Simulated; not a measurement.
**Cu$_{3}$Pt: strain energy, fitted**

Cu$_{3}$Pt, Pm-3m, a = 3.666 Å. The structure is a COD entry; whether it is the stable form wasn't checked. The program: PBEsol, PAW, 420 eV, Γ-centred 14×14×14 mesh on 4 atoms, Gaussian smearing 0.10 eV; no spin polarisation. Series: biaxial strain in the a-b plane, c and atoms relaxed; x is the strain in per cent. y is the free energy over the unstrained cell, V0 = 12.322 Å³/atom.

```tsv
x (%)	y (meV/atom)
-6.0	?
-4.0	27.16
-2.0	5.86
0.0	0.00
2.0	4.50
4.0	15.59
6.0	30.39
```

Fit y = c2 x² + c3 x³ to the other rows, turn c2 into a modulus, and predict the missing energy.

Least squares on the rows shown. y = 1.3474 x² − 0.084851 x³. In eV per unit strain² c2 is 13.47; M is the biaxial modulus (E = M V0 ε²): 13.47 × 160.2 / (12.322) = 175 GPa. At x = -6.0 the fit asked for gives 66.83 meV/atom. The run gave 70.92 meV/atom, so the fit is 4.09 meV/atom too low, 5.8 % of the span of the series, against an rms of 0.30 meV/atom on the fitted rows. The row lies outside the fitted range. With a term in x⁴ added, a fit to the same known rows predicts 69.46 meV/atom, so most of the miss is curvature that the known rows already hold.

Spin–orbit coupling is left out, which can shift energies with elements as heavy as these.

Wall times with 4 atoms in the input, where recorded: PBEsol single point, 16 s on one thread of Arm Neoverse V1; PBEsol cell relaxation (6 runs), 2.8 to 4.4 min each on one thread of Intel Xeon Platinum 8259CL (Skylake/Cascade Lake). The times give a sense of scale, and aren't a controlled comparison. The hosts were shared with other jobs. The program was a development build.
